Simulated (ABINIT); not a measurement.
Runs of ABINIT 10.8.3 (patched build) on SrC2. It takes space group I4/mmm (No. 139, tetragonal). Conventional cell: a = 4.114 Å, b = 4.114 Å, c = 6.766 Å, α = 90.00°, β = 90.00°, γ = 90.00°. Sr (site symmetry 4/mmm) is surrounded by 10 C at 2.79 to 2.97 Å. C (site symmetry 4mm) is surrounded by 1 C at 1.19 Å. 

| task | level | potentials or basis | cell | cutoff (eV) | fine-grid cutoff | cell freedom (optcell) | cutoff smearing ecutsm (Ha) | optimiser (ionmov) | force stop (Ha/bohr) | gap on the mesh (eV) | pressure (GPa) | largest force (eV/Å) |
| --- | --- | --- | --- | --- | --- | --- | --- | --- | --- | --- | --- | --- |
| band structure | LDA | JTH PAW LDA v2.0 | as given | 517 | 1034.03 eV | - | - | - | - | (b) | 2.7 | 6.21 |
| band structure | r2SCAN | JTH PAW PBE v2.0 | as given | 626 | 1224.51 eV | - | - | - | - | 2.22 | (c) | 6.20 |
| relaxation of cell and atoms | LDA | JTH PAW LDA v2.0 | relaxed | 517 | 1034.03 eV | 2 | 0.5 | 2 | 0.0001 | 1.32 | 0.0 | - |
| band structure | TB-mBJ | JTH PAW LDA v2.0 | as given | 626 | 1224.51 eV | - | - | - | - | (d) | - | - |
| band structure | PBEsol | PseudoDojo NC SR PBEsol v0.4.1 standard | as given | 1116 | - | - | - | - | - | 1.84 | 5.2 | (a) |

Alike in all rows: no spin polarisation; k mesh 9 × 9 × 9; smearing fermi-dirac 0.05 eV.

Question: Fill in the values left out.

Answer: (a) 6.85; (b) 1.81; (c) 7.3; (d) 3.16.

Caveats: the atomic spheres overlap (some runs); forces of over 1 eV/Å show positions far from the minimum, so gaps and moduli don't describe the material at rest (some runs); the PAW data sets were made with another functional, which shifts forces and pressure a little (some runs); an odd mesh through Γ misses points on the zone boundary, where band edges often lie (some runs); the constant c of TB-mBJ comes from the pseudo density here, which moves gaps by up to 0.3 eV between sets of potentials (some runs).

A k mesh can miss the band edges, and the runs leave out spin-orbit coupling on Sr.

Wall time of the runs with 3 atoms in the input: LDA band structure, 23 s; PBEsol band structure, 77 s; r2SCAN band structure, 2 min; LDA cell relaxation, 2.3 min; TB-mBJ band structure, 4.5 min. They ran on 4 MPI ranks of Arm Neoverse V2. Launch command: `mpirun --bind-to none -np 4 abinit run.abi > log 2>&1`. Each time covers all that its run computed. The hosts were shared, so the times are rough.
